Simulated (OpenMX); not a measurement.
# BaTiO3 (P1) in OpenMX: further runs

One crystal, BaTiO3, is run at these levels: PBE; tasks: band structure.

Everything below comes from runs of OpenMX 3.8.5. Logs are shortened: lines on timing, memory, paths and dates and some standing lists are left out, and cuts for length are marked.

### 1 The cell of the first run

The typed cell holds 5 atoms: a = 3.709 Å, b = 4.185 Å, c = 3.896 Å, α = 89.29°, β = 84.41°, γ = 90.46°.

### 2 Band structure, PBE

BaTiO3.dat

```
System.CurrrentDirectory             ./
System.Name                          BaTiO3
DATA.PATH                            ./DFT_DATA13
level.of.stdout                      1
level.of.fileout                     1
Species.Number                       3
<Definition.of.Atomic.Species
  Ba  Ba10.0-s3p2d2          Ba_PBE13
  Ti  Ti7.0-s3p2d2           Ti_PBE13
  O   O6.0-s2p2d1            O_PBE13
Definition.of.Atomic.Species>

Atoms.Number                         5
Atoms.SpeciesAndCoordinates.Unit     FRAC
<Atoms.SpeciesAndCoordinates
    1  Ba    0.0079135000    0.8826144600    0.9595903500   5.000  5.000
    2  Ti    0.5057494400    0.4221216700    0.5978274100   6.000  6.000
    3  O     0.4583818900    0.7889325800    0.9816514100   3.000  3.000
    4  O     0.5577995400    0.8957006400    0.4656881200   3.000  3.000
    5  O     0.9701556400    0.5106306500    0.4952427000   3.000  3.000
Atoms.SpeciesAndCoordinates>

Atoms.UnitVectors.Unit               Ang
<Atoms.UnitVectors
     3.7045201400   -0.0164086700    0.1850707500
    -0.0164086700    4.1845119100    0.0252851300
     0.1859128600    0.0254001800    3.8917432000
Atoms.UnitVectors>

scf.XcType                           GGA-PBE
scf.SpinPolarization                 off
scf.ElectronicTemperature            580.226
scf.energycutoff                     400.0
scf.maxIter                          100
scf.EigenvalueSolver                 band
scf.Kgrid                            7 7 7
scf.Mixing.Type                      rmm-diisk
scf.Init.Mixing.Weight               0.05
scf.Min.Mixing.Weight                0.001
scf.Max.Mixing.Weight                0.3
scf.Mixing.History                   25
scf.Mixing.StartPulay                8
scf.criterion                        1.0e-8
scf.stress.tensor                    on
MD.Type                              nomd
Band.dispersion                      on
Band.Nkpath                          7
<Band.kpath
    7  -0.500000  0.000000  0.000000    0.000000  0.000000  0.000000  X G
    6   0.000000  0.000000  0.000000    0.000000  0.500000  0.000000  G Y
   10  -0.500000  0.500000  0.000000    0.000000  0.000000  0.000000  L G
    9   0.000000  0.000000  0.000000    0.000000 -0.500000 -0.500000  G Z
   11  -0.500000 -0.500000 -0.500000    0.000000  0.000000  0.000000  N G
    7   0.000000  0.000000  0.000000    0.000000  0.000000 -0.500000  G M
    9  -0.500000  0.000000 -0.500000    0.000000  0.000000  0.000000  R G
Band.kpath>
```

Potentials or basis: OpenMX 2013 PBE set, Ba10.0-s3p2d2, Ti7.0-s3p2d2, O6.0-s2p2d1, grid cutoff 400 Ry.

Run with:

```sh
openmx BaTiO3.dat -nt 1 > BaTiO3.std
```

BaTiO3.out:

```text
Required cutoff energy (Ryd) for 3D-grids = 400.0000
      Used cutoff energy (Ryd) for 3D-grids = 410.7285, 394.6697, 423.5540
  Num. of grids of a-, b-, and c-axes = 45, 50, 48

  Num.Grid1.    45
  Num.Grid2.    50
  Num.Grid3.    48

  Cell_Volume =    406.119555058421 (Bohr^3)
  GridVol     =      0.003760366251 (Bohr^3)
  Cell vectors (bohr) of the grid cell (gtv)
    gtv_a =  0.155567288528, -0.000689064225,  0.007771844578
    gtv_b = -0.000620157803,  0.158151618117,  0.000955639346
    gtv_c =  0.007319257566,  0.000999987089,  0.153215172207
    |gtv_a| =  0.155762824954
    |gtv_b| =  0.158155721222
    |gtv_c| =  0.153393156626

***********************************************************

***********************************************************
                  SCF history at MD= 1
***********************************************************

   SCF=   1  NormRD=  1.000000000000  Uele= -36.812596264606
   SCF=   2  NormRD=  5.662368875860  Uele= -36.517220849643
   SCF=   3  NormRD=  5.636081251391  Uele= -36.510639240765
   SCF=   4  NormRD=  1.859369458344  Uele= -35.881112092650
   SCF=   5  NormRD=  1.434278422276  Uele= -35.518359364563
   SCF=   6  NormRD=  1.583111931190  Uele= -35.108972284726
   SCF=   7  NormRD=  0.707943312943  Uele= -35.065839263847
   SCF=   8  NormRD=  0.492977741696  Uele= -35.010504804303
   SCF=   9  NormRD=  0.898963241517  Uele= -34.909271720589
   SCF=  10  NormRD=  0.092171294656  Uele= -34.880225107328
   SCF=  11  NormRD=  0.099490618573  Uele= -34.861002861228
   SCF=  12  NormRD=  0.028627800040  Uele= -34.856698989390
   SCF=  13  NormRD=  0.013960331258  Uele= -34.858939069887
   SCF=  14  NormRD=  0.003349029775  Uele= -34.860211477352
   SCF=  15  NormRD=  0.001140586802  Uele= -34.859150154202
   SCF=  16  NormRD=  0.000163973355  Uele= -34.859214444771
   SCF=  17  NormRD=  0.000060511327  Uele= -34.859226694896
   SCF=  18  NormRD=  0.000014629612  Uele= -34.859217539298
   SCF=  19  NormRD=  0.000002339177  Uele= -34.859218231116
   SCF=  20  NormRD=  0.000000464980  Uele= -34.859218024699
   SCF=  21  NormRD=  0.000000162902  Uele= -34.859218103319
   SCF=  22  NormRD=  0.000000024256  Uele= -34.859218085053
   SCF=  23  NormRD=  0.000000018384  Uele= -34.859218086599

***********************************************************
        Total energy (Hartree) at MD = 1
***********************************************************

  Uele.        -34.859218086599

  Ukin.         66.818928165262
  UH0.       -2677.784968123596
  UH1.           0.109233784311
  Una.         -91.508343865475
  Unl.          17.595357214659
  Uxc0.        -13.139208778481
  Uxc1.        -13.139208778481
  Ucore.      2576.119066517387
  Uhub.          0.000000000000
  Ucs.           0.000000000000
  Uzs.           0.000000000000
  Uzo.           0.000000000000
  Uef.           0.000000000000
  UvdW           0.000000000000
  Utot.       -134.929143864414

  Note:
[... 19 lines left out ...]
  (see also PRB 72, 045121(2005) for the energy contributions)

  Chemical potential (Hartree)      -0.282449508213

***********************************************************
           Eigenvalues (Hartree) of SCF KS-eq.
***********************************************************

   Chemical Potential (Hatree) =  -0.28244950821251
   Number of States            =  40.00000000000003
   Eigenvalues
              Up-spin           Down-spin

   kloop=0
   k1=  -0.42857 k2=  -0.42857 k3=  -0.42857

    1   -2.41690772712133  -2.41690772712133
    2   -1.55992992698986  -1.55992992698986
    3   -1.54485295269575  -1.54485295269575
    4   -1.54271915959872  -1.54271915959872
    5   -1.30166985229590  -1.30166985229590
    6   -1.11373235676670  -1.11373235676670
[... 19 lines left out ...]
   26   -0.10136724793146  -0.10136724793146
   27   -0.09612360564802  -0.09612360564802
   [... 50 higher levels ...]
[... 4 lines left out ...]
    1   -2.41692059115571  -2.41692059115571
    2   -1.55977988584077  -1.55977988584077
    3   -1.54490556771045  -1.54490556771045
    4   -1.54259211288488  -1.54259211288488
    5   -1.30271754994833  -1.30271754994833
    6   -1.11752099889724  -1.11752099889724
[... 19 lines left out ...]
   26   -0.10217914518244  -0.10217914518244
   27   -0.07381638033773  -0.07381638033773
   [... 50 higher levels ...]

   [... 169 further k-points ...]

   kloop=171
   k1=   0.00000 k2=  -0.00000 k3=   0.00000

    1   -2.41590365814149  -2.41590365814149
    2   -1.55571592764402  -1.55571592764402
    3   -1.54369049798728  -1.54369049798728
    4   -1.54243908124572  -1.54243908124572
    5   -1.33543673179178  -1.33543673179178
    6   -1.01071671090740  -1.01071671090740
[... 19 lines left out ...]
   26   -0.14928846965694  -0.14928846965694
   27   -0.09690472950656  -0.09690472950656
   [... 50 higher levels ...]

***********************************************************
                   Mulliken populations
***********************************************************

  Total spin moment (muB)   0.000000000

                    Up spin      Down spin     Sum           Diff
      1   Ba      4.471087420  4.471087420   8.942174841   0.000000000
      2   Ti      5.909937662  5.909937662  11.819875325   0.000000000
      3    O      3.201331778  3.201331778   6.402663555   0.000000000
      4    O      3.203897575  3.203897575   6.407795149   0.000000000
      5    O      3.213745565  3.213745565   6.427491130   0.000000000

 Sum of MulP: up   =    20.00000 down          =    20.00000
              total=    40.00000 ideal(neutral)=    40.00000

  Decomposed Mulliken populations

    1   Ba          Up spin      Down spin     Sum           Diff
            multiple
  s           0    0.995448258  0.995448258   1.990896515   0.000000000
   sum over m      0.995448258  0.995448258   1.990896515   0.000000000
  s           1    0.106712437  0.106712437   0.213424875   0.000000000
   sum over m      0.106712437  0.106712437   0.213424875   0.000000000
  s           2   -0.001375152 -0.001375152  -0.002750303   0.000000000
   sum over m     -0.001375152 -0.001375152  -0.002750303   0.000000000
   sum over m+mul  1.100785543  1.100785543   2.201571087   0.000000000
  px          0    0.828789105  0.828789105   1.657578210   0.000000000
  py          0    1.014488587  1.014488587   2.028977174   0.000000000
  pz          0    1.005408061  1.005408061   2.010816122   0.000000000
   sum over m      2.848685753  2.848685753   5.697371506   0.000000000
  px          1    0.035079060  0.035079060   0.070158121   0.000000000
  py          1    0.000327312  0.000327312   0.000654624   0.000000000
  pz          1    0.015521721  0.015521721   0.031043442   0.000000000
   sum over m      0.050928093  0.050928093   0.101856186   0.000000000
   sum over m+mul  2.899613846  2.899613846   5.799227693   0.000000000
  d3z^2-r^2   0    0.082126293  0.082126293   0.164252586   0.000000000
  dx^2-y^2    0    0.103713839  0.103713839   0.207427678   0.000000000
  dxy         0    0.134440846  0.134440846   0.268881692   0.000000000
  dxz         0    0.090768161  0.090768161   0.181536323   0.000000000
  dyz         0    0.069485929  0.069485929   0.138971858   0.000000000
   sum over m      0.480535068  0.480535068   0.961070136   0.000000000
  d3z^2-r^2   1   -0.016482686 -0.016482686  -0.032965371   0.000000000
  dx^2-y^2    1   -0.002130905 -0.002130905  -0.004261809   0.000000000
  dxy         1    0.008652316  0.008652316   0.017304632   0.000000000
  dxz         1    0.002254189  0.002254189   0.004508377   0.000000000
  dyz         1   -0.002139952 -0.002139952  -0.004279904   0.000000000
   sum over m     -0.009847038 -0.009847038  -0.019694075   0.000000000
   sum over m+mul  0.470688030  0.470688030   0.941376061   0.000000000
[... 81 lines left out ...]
    5    O          Up spin      Down spin     Sum           Diff
            multiple
  s           0    0.892893316  0.892893316   1.785786631   0.000000000
   sum over m      0.892893316  0.892893316   1.785786631   0.000000000
  s           1   -0.007682515 -0.007682515  -0.015365030   0.000000000
   sum over m     -0.007682515 -0.007682515  -0.015365030   0.000000000
   sum over m+mul  0.885210801  0.885210801   1.770421602   0.000000000
  px          0    0.749322789  0.749322789   1.498645578   0.000000000
  py          0    0.795381932  0.795381932   1.590763864   0.000000000
  pz          0    0.760385828  0.760385828   1.520771656   0.000000000
   sum over m      2.305090549  2.305090549   4.610181099   0.000000000
  px          1    0.009503978  0.009503978   0.019007956   0.000000000
  py          1    0.005620601  0.005620601   0.011241203   0.000000000
  pz          1    0.002910420  0.002910420   0.005820839   0.000000000
   sum over m      0.018034999  0.018034999   0.036069998   0.000000000
   sum over m+mul  2.323125548  2.323125548   4.646251096   0.000000000
  d3z^2-r^2   0    0.000649337  0.000649337   0.001298674   0.000000000
  dx^2-y^2    0    0.000907977  0.000907977   0.001815953   0.000000000
  dxy         0    0.002048641  0.002048641   0.004097282   0.000000000
  dxz         0    0.001455939  0.001455939   0.002911877   0.000000000
  dyz         0    0.000347323  0.000347323   0.000694645   0.000000000
   sum over m      0.005409216  0.005409216   0.010818432   0.000000000
   sum over m+mul  0.005409216  0.005409216   0.010818432   0.000000000

***********************************************************
       xyz-coordinates (Ang) and forces (Hartree/Bohr)
***********************************************************

<coordinates.forces
  5
    1    Ba     0.19323   3.71755   3.75826  -0.228578709130  0.180704599038  0.001815510991
    2    Ti     1.97778   1.77326   2.43086  -0.017285242505 -0.005144663958 -0.035311249536
    3     O     1.86764   3.31871   3.92512   0.206738295051 -0.187334010704  0.017265810726
    4     O     2.13826   3.75075   1.93822  -0.021930155077  0.086422454481  0.013607325642
    5     O     3.67765   2.13340   2.11982   0.061135647384 -0.074324294290  0.002820310039
coordinates.forces>

***********************************************************
       Fractional coordinates of the final structure
***********************************************************

     1     Ba     0.00791350000000   0.88261446000000   0.95959035000000
     2     Ti     0.50574944000000   0.42212167000000   0.59782741000000
     3      O     0.45838189000000   0.78893258000000   0.98165141000000
     4      O     0.55779954000000   0.89570064000000   0.46568812000000
     5      O     0.97015564000000   0.51063065000000   0.49524270000000
```

Run time: 6.7 min. Hardware: 1 thread of Arm Neoverse V2, shared host; peak memory 2 GiB.

Results:

* Free energy: -3671.6282 eV
* Pressure: 69.1 GPa
* Largest force: 14.984 eV/Å
* Band gap along the path: none (metal or under the smearing width)
* Mulliken charges: Ba +1.06; Ti +0.18; O -0.40, -0.41, -0.43 e

Forces on the atoms (eV/Å):
```
Ba  -11.754   9.292   0.093
Ti   -0.889  -0.265  -1.816
O    10.631  -9.633   0.888
O    -1.128   4.444   0.700
O     3.144  -3.822   0.145
```

Levels at the corners of the path, in eV from the Fermi level:
| point | band 16 | band 17 | band 18 | band 19 | band 20 | band 21 | band 22 | band 23 | band 24 | band 25 |
| --- | --- | --- | --- | --- | --- | --- | --- | --- | --- | --- |
| X | -4.38 | -3.92 | -3.32 | -2.64 | -0.44 | 0.10 | 0.45 | 1.51 | 2.38 | 2.85 |
| Γ | -4.22 | -3.00 | -2.11 | -0.81 | -0.68 | 0.11 | 0.97 | 1.99 | 2.15 | 2.52 |
| Y|L | -4.63 | -4.28 | -2.36 | -0.76 | -0.19 | 0.68 | 1.08 | 1.47 | 2.36 | 3.94 |
| Γ | -4.22 | -3.00 | -2.11 | -0.81 | -0.68 | 0.11 | 0.97 | 1.99 | 2.15 | 2.52 |
| Z|N | -4.07 | -2.92 | -2.35 | -2.15 | -0.36 | 0.87 | 1.20 | 1.42 | 2.24 | 3.89 |
| Γ | -4.22 | -3.00 | -2.11 | -0.81 | -0.68 | 0.11 | 0.97 | 1.99 | 2.15 | 2.52 |
| M|R | -4.36 | -2.76 | -2.18 | -1.95 | -0.20 | 0.24 | 0.81 | 1.80 | 1.98 | 2.93 |
| Γ | -4.22 | -3.00 | -2.11 | -0.81 | -0.68 | 0.11 | 0.97 | 1.99 | 2.15 | 2.52 |

Caveat: Mulliken charges move with the basis; the cell as given lies far from equilibrium; so large a pressure means that the cell lies far from this level's equilibrium, or that cutoff or potentials fall short; spin-orbit coupling is left out, which moves the levels of the heavy elements; the basis of atomic orbitals isn't converged, which shifts pressures, moduli and gaps; semilocal functionals often make such compounds metallic where correlation or magnetic order opens a gap, which also shifts bond lengths; forces of over 1 eV/Å show positions far from the minimum, so gaps and moduli don't describe the material at rest.

### 3 Band structure, PBE, non-collinear spin, zero start, spin-orbit coupling

BaTiO3.dat

```
System.CurrrentDirectory             ./
System.Name                          BaTiO3
DATA.PATH                            ./DFT_DATA13
level.of.stdout                      1
level.of.fileout                     0
Species.Number                       3
<Definition.of.Atomic.Species
  Ba  Ba10.0-s3p2d2          Ba_PBE13
  Ti  Ti7.0-s3p2d2           Ti_PBE13
  O   O6.0-s2p2d1            O_PBE13
Definition.of.Atomic.Species>

Atoms.Number                         5
Atoms.SpeciesAndCoordinates.Unit     FRAC
<Atoms.SpeciesAndCoordinates
    1  Ba    0.0079135000    0.8826144600    0.9595903500   5.000  5.000     0.00    0.00    0.00    0.00  0  off
    2  Ti    0.5057494400    0.4221216700    0.5978274100   6.000  6.000     0.00    0.00    0.00    0.00  0  off
    3  O     0.4583818900    0.7889325800    0.9816514100   3.000  3.000     0.00    0.00    0.00    0.00  0  off
    4  O     0.5577995400    0.8957006400    0.4656881200   3.000  3.000     0.00    0.00    0.00    0.00  0  off
    5  O     0.9701556400    0.5106306500    0.4952427000   3.000  3.000     0.00    0.00    0.00    0.00  0  off
Atoms.SpeciesAndCoordinates>

Atoms.UnitVectors.Unit               Ang
<Atoms.UnitVectors
     3.7045201400   -0.0164086700    0.1850707500
    -0.0164086700    4.1845119100    0.0252851300
     0.1859128600    0.0254001800    3.8917432000
Atoms.UnitVectors>

scf.XcType                           GGA-PBE
scf.SpinPolarization                 nc
scf.SpinOrbit.Coupling               on
scf.ElectronicTemperature            580.226
scf.energycutoff                     400.0
scf.maxIter                          160
scf.EigenvalueSolver                 band
scf.Kgrid                            5 5 5
scf.Mixing.Type                      rmm-diisk
scf.Init.Mixing.Weight               0.01
scf.Min.Mixing.Weight                0.001
scf.Max.Mixing.Weight                0.2
scf.Mixing.History                   40
scf.Mixing.StartPulay                15
scf.criterion                        1.0e-7
MD.Type                              nomd
Band.dispersion                      on
Band.Nkpath                          7
<Band.kpath
   10  -0.500000  0.000000  0.000000    0.000000  0.000000  0.000000  X G
    8   0.000000  0.000000  0.000000    0.000000  0.500000  0.000000  G Y
   13  -0.500000  0.500000  0.000000    0.000000  0.000000  0.000000  L G
   12   0.000000  0.000000  0.000000    0.000000 -0.500000 -0.500000  G Z
   15  -0.500000 -0.500000 -0.500000    0.000000  0.000000  0.000000  N G
    9   0.000000  0.000000  0.000000    0.000000  0.000000 -0.500000  G M
   13  -0.500000  0.000000 -0.500000    0.000000  0.000000  0.000000  R G
Band.kpath>
```

Potentials or basis: OpenMX 2013 PBE set, Ba10.0-s3p2d2, Ti7.0-s3p2d2, O6.0-s2p2d1, grid cutoff 400 Ry.

Run with:

```sh
openmx BaTiO3.dat -nt 1 > BaTiO3.std
```

It took 19 min on 1 thread of Arm Neoverse V2, shared host; peak memory 2.6 GiB.

The run converged. Its results:

```
Free energy             : -3671.6464 eV
Largest force           : 14.670 eV/Å
Band gap along the path : none (metal or under the smearing width)
Net moment              : 0.00 μB per cell
Mulliken charges        : Ba +1.04; Ti +0.19; O -0.40, -0.41, -0.43 e
```

Forces on the atoms (eV/Å):
```
Ba  -11.635   8.934   0.160
Ti   -0.874  -0.298  -1.812
O    10.417  -9.327   0.860
O    -1.057   4.506   0.701
O     3.153  -3.799   0.102
```

Levels at the corners of the path, in eV from the Fermi level:
| point | band 36 | band 37 | band 38 | band 39 | band 40 | band 41 | band 42 | band 43 | band 44 | band 45 |
| --- | --- | --- | --- | --- | --- | --- | --- | --- | --- | --- |
| X | -3.32 | -2.63 | -2.63 | -0.43 | -0.43 | 0.10 | 0.10 | 0.45 | 0.45 | 1.52 |
| Γ | -2.11 | -0.82 | -0.82 | -0.69 | -0.69 | 0.11 | 0.11 | 0.95 | 0.95 | 1.98 |
| Y|L | -2.37 | -0.76 | -0.76 | -0.21 | -0.21 | 0.68 | 0.68 | 1.09 | 1.09 | 1.47 |
| Γ | -2.11 | -0.82 | -0.82 | -0.69 | -0.69 | 0.11 | 0.11 | 0.95 | 0.95 | 1.98 |
| Z|N | -2.37 | -2.15 | -2.15 | -0.38 | -0.38 | 0.87 | 0.87 | 1.20 | 1.20 | 1.43 |
| Γ | -2.11 | -0.82 | -0.82 | -0.69 | -0.69 | 0.11 | 0.11 | 0.95 | 0.95 | 1.98 |
| M|R | -2.19 | -1.95 | -1.95 | -0.20 | -0.20 | 0.22 | 0.22 | 0.80 | 0.80 | 1.81 |
| Γ | -2.11 | -0.82 | -0.82 | -0.69 | -0.69 | 0.11 | 0.11 | 0.95 | 0.95 | 1.98 |

Caveat: Mulliken charges move with the basis; total energies with and without spin-orbit coupling shouldn't be compared in this program; the basis of atomic orbitals isn't converged, which shifts pressures, moduli and gaps; semilocal functionals often make such compounds metallic where correlation or magnetic order opens a gap, which also shifts bond lengths; forces of over 1 eV/Å show positions far from the minimum, so gaps and moduli don't describe the material at rest.
